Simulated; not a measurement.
# AsP: convergence with smearing width

Crystal: AsP.

```xyz
2
Lattice="1.8426 1.0638 3.3263 -1.8426 1.0638 3.3263 0.0000 -2.1277 3.3263" Properties=species:S:1:pos:R:3 pbc="T T T"
As    0.0000    0.0000    7.7089
P     0.0000    0.0000    2.2700
```

The cell comes from a database or a generator and needn't be the stable form of this composition.

* Program: an electronic-structure code
* Task: convergence study
* Functional: PBE
* Potentials or basis: all-electron LAPW, scalar-relativistic
* Cutoff: 242 eV (chosen from the basis error)
* Basis error allowed: 0.001 eV/atom
* k mesh: 9 × 9 × 9
* Occupations: fermi-dirac, width 0.3 eV
* Spin: no spin polarisation

These are the settings of the first run; the series varies smearing width, with any setting tied to it.

Hardware: 1 thread of Arm Neoverse V1 (shared host).

Task: The values tried are 0.3 eV, 0.2 eV, 0.15 eV, 0.1 eV, 0.05 eV, 0.025 eV, 0.01 eV, loosest first. From which on does the largest force stay within 0.005 eV/Å of the tightest run that finished?

Result: From 0.1 eV on.

```tsv
smearing width	energy less the tightest run, at zero smearing (meV/atom)	pressure (GPa)	largest force (eV/Å)	SCF cycles	CPU time (s)	peak memory (GiB)
0.3 eV	10.15	-0.36	0.032	9	31	0.33
0.2 eV	2.79	-0.40	0.003	9	31	0.33
0.15 eV	0.80	-0.38	0.019	9	30	0.32
0.1 eV	-0.09	-0.36	0.033	7	25	0.32
0.05 eV	-0.14	-0.36	0.036	7	23	0.32
0.025 eV	-0.04	-0.37	0.035	9	26	0.31
0.01 eV	0.00	-0.41	0.034	7	23	0.32
```

Against the tightest run, the energy stays within 1 meV/atom from 0.15 eV on; the pressure stays within 0.1 GPa from 0.3 eV on. Narrower smearing needs a denser k mesh, so at a fixed mesh the narrowest width isn't the most accurate. The tightest run that finished is the yardstick and may itself not be fully converged.
